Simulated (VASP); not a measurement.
# Cu2O (Cuprite) (Pn-3m) in VASP: notebook, part 2 of 3

VASP 6.6.1. Earlier steps stand in the parts before.

### Step 3. Band structure, PBE

File INCAR:

```
SYSTEM = Cu2O
PREC = Accurate ; ENCUT = 500
EDIFF = 1E-7 ; ISMEAR = -1
SIGMA = 0.05 ; LREAL = .FALSE.
LASPH = .TRUE. ; NELM = 80
ALGO = Normal ; ISIF = 2
LWAVE = .FALSE. ; LCHARG = .FALSE.
LMAXMIX = 4 ; GGA = PE
NBANDS = 37
```

File KPOINTS:

```
regular mesh
0
G
  6 6 6
  0 0 0
```

File POSCAR:

```
Cu2O
1.0
    4.2600000000      0.0000000000      0.0000000000
    0.0000000000      4.2600000000      0.0000000000
    0.0000000000      0.0000000000      4.2600000000
Cu O
4 2
Direct
    0.7500000000      0.2500000000      0.7500000000
    0.7500000000      0.7500000000      0.2500000000
    0.2500000000      0.7500000000      0.7500000000
    0.2500000000      0.2500000000      0.2500000000
    0.5000000000      0.5000000000      0.5000000000
    0.0000000000      0.0000000000      0.0000000000
```

File KPOINTS_OPT:

```
path GXMGRX,MR
15
line-mode
reciprocal
 0.0000000000  0.0000000000  0.0000000000  G
 0.0000000000  0.5000000000  0.0000000000  X

 0.0000000000  0.5000000000  0.0000000000  X
 0.5000000000  0.5000000000  0.0000000000  M

 0.5000000000  0.5000000000  0.0000000000  M
 0.0000000000  0.0000000000  0.0000000000  G

 0.0000000000  0.0000000000  0.0000000000  G
 0.5000000000  0.5000000000  0.5000000000  R

 0.5000000000  0.5000000000  0.5000000000  R
 0.0000000000  0.5000000000  0.0000000000  X

 0.5000000000  0.5000000000  0.0000000000  M
 0.5000000000  0.5000000000  0.5000000000  R
```

Potentials or basis: VASP PAW PBE potentials, release 64 (Cu, O).

Launch:

```sh
$ cat potpaw_PBE.64/Cu/POTCAR potpaw_PBE.64/O/POTCAR > POTCAR
$ mpirun -np 1 vasp_std > vasp.out
```

OUTCAR:

```text
SYSTEM = Cu2O
   PREC = Accurate
   ENCUT = 500
   EDIFF = 1E-7
   ISMEAR = -1
   LREAL = .FALSE.
   LASPH = .TRUE.
   NELM = 80
   ISIF = 2
   GGA = PE

 ion  position               nearest neighbor table
   1  0.750  0.250  0.750-   5 1.84   6 1.84
   2  0.750  0.750  0.250-   5 1.84   6 1.84
   3  0.250  0.750  0.750-   5 1.84   6 1.84
   4  0.250  0.250  0.250-   5 1.84   6 1.84
   5  0.500  0.500  0.500-   1 1.84   2 1.84   3 1.84   4 1.84
   6  0.000  0.000  0.000-   1 1.84   2 1.84   3 1.84   4 1.84
[... 1002 lines left out ...]
  -------------------------------------------------------------------------------------
  Total        1.8890575      1.8890575      1.8890575      0.0000000     -0.0000000     -0.0000000
  in kB       39.1495673     39.1495673     39.1495673      0.0000000     -0.0000000     -0.0000000
  external PRESSURE =      39.1495673 kB  Pullay stress =       0.0000000 kB

 VOLUME and BASIS-vectors are now :
 -----------------------------------------------------------------------------
  energy-cutoff  :      500.00
  volume of cell :       77.31
      direct lattice vectors                 reciprocal lattice vectors
     4.260000000  0.000000000  0.000000000     0.234741784  0.000000000  0.000000000
     0.000000000  4.260000000  0.000000000     0.000000000  0.234741784  0.000000000
     0.000000000  0.000000000  4.260000000     0.000000000  0.000000000  0.234741784

 POSITION                                       TOTAL-FORCE (eV/Angst)
 -----------------------------------------------------------------------------------
      3.19500      1.06500      3.19500         0.000000     -0.000000      0.000000
      3.19500      3.19500      1.06500        -0.000000     -0.000000     -0.000000
      1.06500      3.19500      3.19500         0.000000      0.000000     -0.000000
      1.06500      1.06500      1.06500        -0.000000      0.000000      0.000000
      2.13000      2.13000      2.13000         0.000000     -0.000000      0.000000
      0.00000      0.00000      0.00000        -0.000000     -0.000000      0.000000
 -----------------------------------------------------------------------------------
    total drift:                               -0.000000      0.000000      0.000000

  FREE ENERGIE OF THE ION-ELECTRON SYSTEM (eV)
  ---------------------------------------------------
  free  energy   TOTEN  =       -27.2529414012 eV

  energy  without entropy=      -27.2528599345  energy(sigma->0) =      -27.25290067
```

Wall time 62 s (1 thread of Intel Xeon 6975P-C (Granite Rapids), shared host); peak memory 0.2 GiB.

What came out:

* Free energy: -27.2529 eV
* Pressure: 3.9 GPa
* Band gap on the k mesh: 0.54 eV, direct
* Band gap along the path: 0.54 eV, direct

Levels at the corners of the path, in eV from the valence-band top:
```tsv
point	band 24	band 25	band 26	band 27	band 28	band 29	band 30	band 31	band 32	band 33
Γ	-1.57	-1.57	0.00	0.00	0.00	0.54	1.25	1.25	7.95	7.95
X	-1.69	-1.20	-1.20	-0.39	-0.39	2.27	2.27	4.24	4.24	7.43
X	-1.69	-1.20	-1.20	-0.39	-0.39	2.27	2.27	4.24	4.24	7.43
M	-1.48	-1.21	-1.21	-0.65	-0.65	1.92	1.92	3.86	3.86	6.82
M	-1.48	-1.21	-1.21	-0.65	-0.65	1.92	1.92	3.86	3.86	6.82
Γ	-1.57	-1.57	0.00	0.00	0.00	0.54	1.25	1.25	7.95	7.95
Γ	-1.57	-1.57	0.00	0.00	0.00	0.54	1.25	1.25	7.95	7.95
R	-1.63	-0.99	-0.57	-0.57	-0.57	2.46	2.46	2.46	4.90	4.90
R	-1.63	-0.99	-0.57	-0.57	-0.57	2.46	2.46	2.46	4.90	4.90
X	-1.69	-1.20	-1.20	-0.39	-0.39	2.27	2.27	4.24	4.24	7.43
M	-1.48	-1.21	-1.21	-0.65	-0.65	1.92	1.92	3.86	3.86	6.82
R	-1.63	-0.99	-0.57	-0.57	-0.57	2.46	2.46	2.46	4.90	4.90
```

### Step 4. Band structure, PBE

File INCAR:

```
PREC = Accurate
ENCUT = 520
EDIFF = 1E-7
ISMEAR = -1
SIGMA = 0.05
LREAL = F
LASPH = T
NELM = 60
ALGO = Fast
ISIF = 2
LWAVE = F
LCHARG = F
LMAXMIX = 4
GGA = PE
NBANDS = 49
```

File KPOINTS:

```
regular mesh
0
Gamma
  6 6 6
```

POSCAR is that of step 3.

KPOINTS_OPT is that of step 3.

Potentials or basis: VASP PAW PBE potentials, release 64 (Cu_pv, O).

Launch:

```sh
$ cat potpaw_PBE.64/Cu_pv/POTCAR potpaw_PBE.64/O/POTCAR > POTCAR
$ mpirun -np 1 vasp_std > vasp.out
```

OUTCAR:

```text
PREC = Accurate
   ENCUT = 520
   EDIFF = 1E-7
   ISMEAR = -1
   LREAL = F
   LASPH = T
   NELM = 60
   ISIF = 2
   GGA = PE

 ion  position               nearest neighbor table
   1  0.750  0.250  0.750-   5 1.84   6 1.84
   2  0.750  0.750  0.250-   5 1.84   6 1.84
   3  0.250  0.750  0.750-   5 1.84   6 1.84
   4  0.250  0.250  0.250-   5 1.84   6 1.84
   5  0.500  0.500  0.500-   1 1.84   2 1.84   3 1.84   4 1.84
[... 1244 lines left out ...]
  -------------------------------------------------------------------------------------
  Total        1.0671072      1.0671072      1.0671072      0.0000000      0.0000000     -0.0000000
  in kB       22.1151466     22.1151466     22.1151466      0.0000000      0.0000000     -0.0000000
  external PRESSURE =      22.1151466 kB  Pullay stress =       0.0000000 kB

 VOLUME and BASIS-vectors are now :
 -----------------------------------------------------------------------------
  energy-cutoff  :      520.00
  volume of cell :       77.31
      direct lattice vectors                 reciprocal lattice vectors
     4.260000000  0.000000000  0.000000000     0.234741784  0.000000000  0.000000000
     0.000000000  4.260000000  0.000000000     0.000000000  0.234741784  0.000000000
     0.000000000  0.000000000  4.260000000     0.000000000  0.000000000  0.234741784

 POSITION                                       TOTAL-FORCE (eV/Angst)
 -----------------------------------------------------------------------------------
      3.19500      1.06500      3.19500        -0.000000     -0.000000      0.000000
      3.19500      3.19500      1.06500        -0.000000     -0.000000      0.000000
      1.06500      3.19500      3.19500         0.000000      0.000000     -0.000000
      1.06500      1.06500      1.06500         0.000000      0.000000     -0.000000
      2.13000      2.13000      2.13000        -0.000000      0.000000      0.000000
      0.00000      0.00000      0.00000        -0.000000      0.000000      0.000000
 -----------------------------------------------------------------------------------
    total drift:                               -0.000000      0.000000      0.000000

  FREE ENERGIE OF THE ION-ELECTRON SYSTEM (eV)
  ---------------------------------------------------
  free  energy   TOTEN  =       -27.3495649930 eV

  energy  without entropy=      -27.3494843164  energy(sigma->0) =      -27.34952465
```

stdout:

```text
POSCAR found type information on POSCAR CuO
 POSCAR found :  2 types and       6 ions
 scaLAPACK will be used
 LDA part: xc-table for (Slater+PW92), standard interpolation
 POSCAR, INCAR and KPOINTS ok, starting setup
 FFT: planning ... GRIDC
 FFT: planning ... GRID_SOFT
 FFT: planning ... GRID
 WAVECAR not read
 entering main loop
 Start KPOINTS_OPT (optional k-point list driver)
k-point batch [1-20\90]
k-point batch [21-40\90]
k-point batch [41-60\90]
k-point batch [61-80\90]
k-point batch [81-90\90]
```

Run time: 84 s. Hardware: 1 thread of Intel Xeon 6975P-C (Granite Rapids), shared host; peak memory 0.24 GiB.

What came out:

| Quantity | Value |
| --- | --- |
| Free energy | -27.3496 eV |
| Pressure | 2.2 GPa |
| Band gap on the k mesh | 0.54 eV, direct |
| Band gap along the path | 0.54 eV, direct |

Levels at the corners of the path, in eV from the valence-band top:
| point | band 37 | band 38 | band 39 | band 40 | band 41 | band 42 | band 43 | band 44 |
| --- | --- | --- | --- | --- | --- | --- | --- | --- |
| Γ | -1.57 | 0.00 | 0.00 | 0.00 | 0.54 | 1.21 | 1.21 | 7.92 |
| X | -1.20 | -1.20 | -0.39 | -0.39 | 2.26 | 2.26 | 4.21 | 4.21 |
| X | -1.20 | -1.20 | -0.39 | -0.39 | 2.26 | 2.26 | 4.21 | 4.21 |
| M | -1.21 | -1.21 | -0.66 | -0.66 | 1.90 | 1.90 | 3.84 | 3.84 |
| M | -1.21 | -1.21 | -0.66 | -0.66 | 1.90 | 1.90 | 3.84 | 3.84 |
| Γ | -1.57 | 0.00 | 0.00 | 0.00 | 0.54 | 1.21 | 1.21 | 7.92 |
| Γ | -1.57 | 0.00 | 0.00 | 0.00 | 0.54 | 1.21 | 1.21 | 7.92 |
| R | -0.98 | -0.57 | -0.57 | -0.57 | 2.43 | 2.43 | 2.43 | 4.88 |
| R | -0.98 | -0.57 | -0.57 | -0.57 | 2.43 | 2.43 | 2.43 | 4.88 |
| X | -1.20 | -1.20 | -0.39 | -0.39 | 2.26 | 2.26 | 4.21 | 4.21 |
| M | -1.21 | -1.21 | -0.66 | -0.66 | 1.90 | 1.90 | 3.84 | 3.84 |
| R | -0.98 | -0.57 | -0.57 | -0.57 | 2.43 | 2.43 | 2.43 | 4.88 |

(Part 2 of 3 ends here.)
